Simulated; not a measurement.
Cells of relaxed bulk ZrAl3 (Pm-3m, not its usual structure, 17.29 Å³/atom, gap on the mesh 0.00 eV) whose upper half is shifted onto another sublattice; atoms and the cell's height are relaxed. Energies are the mean of the cell's two boundaries over the bulk on a matched mesh.

All numbers below come from an electronic-structure code, DFT PBE, scalar-relativistic, plane waves, PAW.

Cutoff 420 eV; k points 8×8×2 on the computed 16-atom cell (Γ-centred); Gaussian smearing, width 0.10 eV; no spin polarisation.

Start ((001), shift by [0.5, 0.5, 0] of the cube):

```xyz
16
Lattice="4.1046 0.0000 0.0000 0.0000 4.1046 0.0000 0.0000 0.0000 16.4185" Properties=species:S:1:pos:R:3 pbc="T T T"
Zr    0.0000    0.0000    0.0000
Al    0.0000    2.0523    2.0523
Al    2.0523    0.0000    2.0523
Al    2.0523    2.0523    0.0000
Zr    0.0000    0.0000    4.1046
Al    0.0000    2.0523    6.1569
Al    2.0523    0.0000    6.1569
Al    2.0523    2.0523    4.1046
Al    0.0000    0.0000    8.2092
Al    0.0000    2.0523   10.2615
Al    2.0523    0.0000   10.2615
Zr    2.0523    2.0523    8.2092
Al    0.0000    0.0000   12.3139
Al    0.0000    2.0523   14.3662
Al    2.0523    0.0000   14.3662
Zr    2.0523    2.0523   12.3139
```

Question: What does the relaxation give?

Answer: The free energy falls by 46 meV/atom.

| Quantity | Value |
| --- | --- |
| boundary energy (mJ/m²) | -89 |
| excess width (Å) | 0.38 |
| gap on the mesh (eV) | 0 |

Relaxed structure:
```
CELL_PARAMETERS angstrom
4.10462 0.00000 0.00000
0.00000 4.10462 0.00000
0.00000 0.00000 17.17129
ATOMIC_POSITIONS crystal
Zr 0.00000 0.00000 0.00676
Al 0.00000 0.50000 0.12500
Al 0.50000 0.00000 0.12500
Al 0.50000 0.50000 0.99980
Zr 0.00000 0.00000 0.24324
Al 0.00000 0.50000 0.37500
Al 0.50000 0.00000 0.37500
Al 0.50000 0.50000 0.25020
Al 0.00000 0.00000 0.49980
Al 0.00000 0.50000 0.62500
Al 0.50000 0.00000 0.62500
Zr 0.50000 0.50000 0.50676
Al 0.00000 0.00000 0.75020
Al 0.00000 0.50000 0.87500
Al 0.50000 0.00000 0.87500
Zr 0.50000 0.50000 0.74324
```

Small energy differences in metals hang on the k mesh (about 10 mJ/m² or 1 to 2 meV/atom on the mesh of the relaxation).

It took 18 s on 4 threads of AMD EPYC 9R45 96-Core Processor (Zen 5), with other jobs on the host, peak memory 1.1 GiB.